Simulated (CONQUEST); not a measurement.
Runs of CONQUEST 1.3 on ZrSeS. The structure is trigonal, space group P3m1 (No. 156). Conventional cell: a = 3.750 Å, b = 3.750 Å, c = 6.235 Å, α = 90.00°, β = 90.00°, γ = 120.00°. Zr (site symmetry 3m) has 3 S at 2.57 Å and 3 Se at 2.70 Å as nearest neighbours. Se (site symmetry 3m) is surrounded by 3 Zr at 2.70 Å. S (site symmetry 3m) is surrounded by 3 Zr at 2.57 Å. The cell comes from a database or a generator and needn't be the stable form of this composition.

```csv
task,level,potentials or basis,cell,k mesh,smearing,gap on the mesh (eV),pressure (GPa)
single point,PBE,"PseudoDojo NC PBE, DZP, grid cutoff 120 Ha",as given,7 × 5 × 4,fermi-dirac 0.05 eV,0.58,(a)
single point,BP86,"PseudoDojo NC PBE, SZP, grid cutoff 100 Ha",volume scaled by 0.92,5 × 3 × 3,fermi-dirac 0.027 eV,0.51,10.9
density of states,PBE+D2,"PseudoDojo NC PBE, DZP, grid cutoff 100 Ha",volume scaled by 1.08,5 × 3 × 3,fermi-dirac 0.1 eV,0.68,-
single point,WC,"PseudoDojo NC PBE, SZP, grid cutoff 80 Ha",volume scaled by 0.96,6 × 4 × 4,fermi-dirac 0.1 eV,0.45,(b)
```

Alike in all rows: no spin polarisation.

Q: Fill in the values left out.

A: (a) 0.8; (b) 2.9.

Caveats: the basis of atomic orbitals isn't converged, which shifts pressures, moduli and gaps; an odd mesh through Γ misses points on the zone boundary, where band edges often lie (some runs); the box holds several primitive cells, so bands are folded and the points are those of the box's own zone (some runs); the real-space grid is too coarse here: the forces don't sum to zero and aren't listed, and the energy moves when atoms move against the grid (some runs); this functional lacks dispersion, which binds the layers, so the pressure and a relaxed spacing across them are unreliable (some runs); the potentials were made for another functional, which shifts forces and pressure (some runs); the atomic basis is small (some runs).

A k mesh can miss the band edges, and the runs leave out spin-orbit coupling on Se, Zr.

Time and hardware: 4 timed runs behind this needed 19 s to 2.5 min of wall time each, on one thread of AMD EPYC 9R45 (Zen 5) or Intel Xeon Platinum 8259CL (Skylake/Cascade Lake). For example: BP86 single point, 19 s; WC single point, 26 s; PBE single point, 2.5 min. Launch command of the longest: `Conquest`. Each time covers all that its run computed. The hosts were shared, so the times are rough.
